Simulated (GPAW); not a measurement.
Runs of GPAW 26.7.0 on NbRh. The structure is orthorhombic, space group Pmma (No. 51). Conventional cell: a = 4.510 Å, b = 2.813 Å, c = 4.808 Å, α = 90.00°, β = 90.00°, γ = 90.00°. Rh (site symmetry mm2) is surrounded by 8 Nb at 2.74 to 2.83 Å and 4 Rh at 2.80 to 2.81 Å. Nb (site symmetry mm2) has 8 Rh at 2.74 to 2.83 Å and 4 Nb at 2.81 to 2.85 Å as nearest neighbours. 

```tsv
task	level	potentials or basis	U	k mesh	band path	band points	mesh quality	gap on the mesh (eV)	pressure (GPa)	largest force (eV/Å)
single point	r2SCAN+U	GPAW PAW data sets (gpaw-data 1.2.1), pw	Nb d U = 2 eV, Rh d U = 2 eV	5 × 7 × 5	-	-	not flagged	none	9.0	0.79
band structure	LDA	the program's PAW data sets (release 1.2.1) made for this functional, pw	-	4 × 6 × 4	GXSYGZURTZ,YT,UX,SR	100	coarse	-	-3.8	(b)
single point	r2SCAN	GPAW PAW data sets (gpaw-data 1.2.1), pw	-	5 × 7 × 5	-	-	not flagged	none	8.3	0.77
single point	PBEsol	PAW data sets generated in the run's folder for this functional, pw	-	6 × 9 × 6	-	-	not flagged	none	1.8	0.68
band structure	PBEsol	PAW data sets generated in the run's folder for this functional, pw	-	4 × 6 × 4	GXSYGZURTZ,YT,UX,SR	100	coarse	-	(a)	0.67
```

Alike in all rows: no spin polarisation; cell as given; cutoff (eV) 600; smearing fermi-dirac 0.05 eV.

Q: Estimate the missing entries.

A: (a) 1.7; (b) 0.65.

Caveats: some runs use coarse meshes; the PAW data sets were made with another functional, which shifts forces and pressure a little (some runs); U without spin polarisation on a metal has little footing (some runs); the U is typed as a test and isn't derived for this compound (some runs).

A k mesh can miss the band edges, and the runs leave out spin-orbit coupling on Nb, Rh.

A gap of «none» marks a metal or a gap under the smearing width.

Not every run made on this cell is shown here.

Wall-clock times with 4 atoms in the input: LDA band structure, 4.1 min; PBEsol band structure, 6.5 min; r2SCAN+U single point, 6.5 min; r2SCAN single point, 6.8 min; PBEsol single point, 13 min. They ran on one thread of various Arm Neoverse and Intel Xeon processors. Each time covers all that its run computed. The hosts were shared, so the times are rough.
